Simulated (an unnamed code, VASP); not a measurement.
## Al3Ni2: VASP beside the unnamed code

```
CELL_PARAMETERS angstrom
3.92146 0.00000 0.00000
-1.96073 3.39608 0.00000
0.00000 0.00000 4.75820
ATOMIC_POSITIONS crystal
Al 0.00000 0.00000 0.00000
Al 0.33333 0.66667 0.64603
Al 0.66667 0.33333 0.35397
Ni 0.33333 0.66667 0.14744
Ni 0.66667 0.33333 0.85256
```

Change from the starting cell: equal strain along all axes, cell held, atoms relaxed: -3.0 %.

Alike in both runs: functional PBE; k mesh 12 × 12 × 8; occupations gaussian, width 0.1 eV; no spin polarisation.

The unnamed code relaxed the structure, and its values are those at the end. VASP's run is a single point on that final structure, the one shown.

|  | VASP | unnamed code |
| --- | --- | --- |
| version | VASP 6.6.1 | unnamed code |
| potentials or method | VASP PAW PBE potentials, release 64 (Al, Ni) | scalar-relativistic, plane waves, PAW |
| plane-wave cutoff (eV) | 520 | 420 |
| valence electrons in the cell | 29 | 45 |

The unnamed code gave:

| Property | Result |
| --- | --- |
| gap on the k mesh at the Fermi level (eV) | none |
| pressure (GPa) | 14.8 |
| rms of the force components (eV/Å) | 0.000 |

Task: What did VASP give for the same quantities?

Result: gap on the k mesh at the Fermi level (eV): none; pressure (GPa): 14.7; rms of the force components (eV/Å): 0.005.

A gap of «none» marks a metal or a gap that the smearing closes. The functional is the same, so the differences come from potentials, cutoffs and numerics. The two sets of potentials don't hold the same shells in valence. The unnamed code warned: «stress_scf_threshold_loose».

Spin polarisation is off, so any magnetic state and its effect on volume and gap are missing.

Cost of the runs:

- unnamed code: 20 s of wall time on 1 thread of an Intel Xeon 6975P-C (Granite Rapids), started by `dft run input.yaml --threads 1 --pin off --max-ram 2560MiB --backend cpu --events-out ev --progress --plain --runs-dir out`.

Each run was timed once on a shared host, so it is rough. The unnamed code's time covers its whole relaxation, of 3 steps. The unnamed code was a development build. These times show the scale of the cost.
